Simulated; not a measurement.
SrMg₂Sb₂ (started from an entry of an open crystallographic database), relaxed with r2SCAN. Space group P-3m1 (No. 164), trigonal; a = 4.724 Å, c = 7.862 Å in the conventional setting, 30.39 Å³ an atom. Around Sr lie 6 Sb at 3.40 Å; around Mg lie 4 Sb at 2.87–2.90 Å; around Sb lie 4 Mg at 2.87–2.90 Å and 3 Sr at 3.40 Å.

```cif
data_structure
_symmetry_space_group_name_H-M 'P 1'
_symmetry_Int_Tables_number 1
_cell_length_a 4.7240
_cell_length_b 4.7240
_cell_length_c 7.8617
_cell_angle_alpha 90.000
_cell_angle_beta 90.000
_cell_angle_gamma 120.000
_cell_volume 151.94
loop_
_atom_site_label
_atom_site_type_symbol
_atom_site_fract_x
_atom_site_fract_y
_atom_site_fract_z
_atom_site_occupancy
Sr1 Sr 0.00000 0.00000 0.00000 1
Mg1 Mg 0.33333 0.66667 0.62741 1
Mg2 Mg 0.66667 0.33333 0.37259 1
Sb1 Sb 0.33333 0.66667 0.25808 1
Sb2 Sb 0.66667 0.33333 0.74192 1
```

The questions ask for values computed with an electronic-structure code on this geometry. No magnetic order and no zero-point or thermal motion.

Given (6×6×4 mesh): The r2SCAN gap is indirect, 1.36 eV (Γ to M), below the direct gap of 2.12 eV at Γ.

(1) Estimate the gap with LDA on 6×6×4.

(2) How does the gap change from r2SCAN to PBE+SOC (6×6×4)?

(3) Estimate the gap with DDH-PBE0 on 6×6×2.

(4) Order these levels by the gap that they give, smallest first.
A. PBE0
B. r2SCAN
C. HSE06
D. DDH-PBE0
E. LDA
F. PBE

Answers

(1) LDA gives an indirect gap of 0.93 eV, from Γ to M; the least direct gap is 1.49 eV at Γ. The gap differs by -0.43 eV from r2SCAN's.

(2) PBE+SOC gives an indirect gap of 0.78 eV, from Γ to M; the least direct gap is 1.37 eV at Γ. Spin-orbit coupling itself accounts for -0.21 eV. The gap differs by -0.58 eV from r2SCAN's.

(3) DDH-PBE0 gives an indirect gap of 1.43 eV, from Γ to M; the least direct gap is 2.05 eV at Γ. The share of exact exchange is 0.100. The gap differs by +0.07 eV from r2SCAN's.

(4) E (0.93 eV), F (0.99 eV), B (1.36 eV), D (1.43 eV), C (1.51 eV), A (2.12 eV).

Only the levels marked +SOC include spin-orbit coupling.

The meshes of the hybrids are coarse, so their gaps aren't converged to the digits shown.

Set aside, since their points miss a band edge that the other levels read or their mesh is too coarse: LC-ωPBE.

Run times: 10 timed runs behind this (inputs of 5 atoms) needed 3.1 s to 3 min of wall time each (median 31 s), on 2 threads of AMD EPYC 7R13 (Zen 3), plus one NVIDIA H100 GPU for 5 of the runs. Among them: LDA single point, 3.1 s on 2 threads; PBE band structure, 6 s on 2 threads; r2SCAN single point, 6 s on 2 threads; r2SCAN relaxation, 20 s on 2 threads; HSE06 single point, 1.8 min on one NVIDIA H100 GPU, with 2 threads; PBE0 single point, 2 min on one NVIDIA H100 GPU, with 2 threads. The times give a sense of scale, and aren't a controlled comparison. The hosts were shared, and the program was a development build.
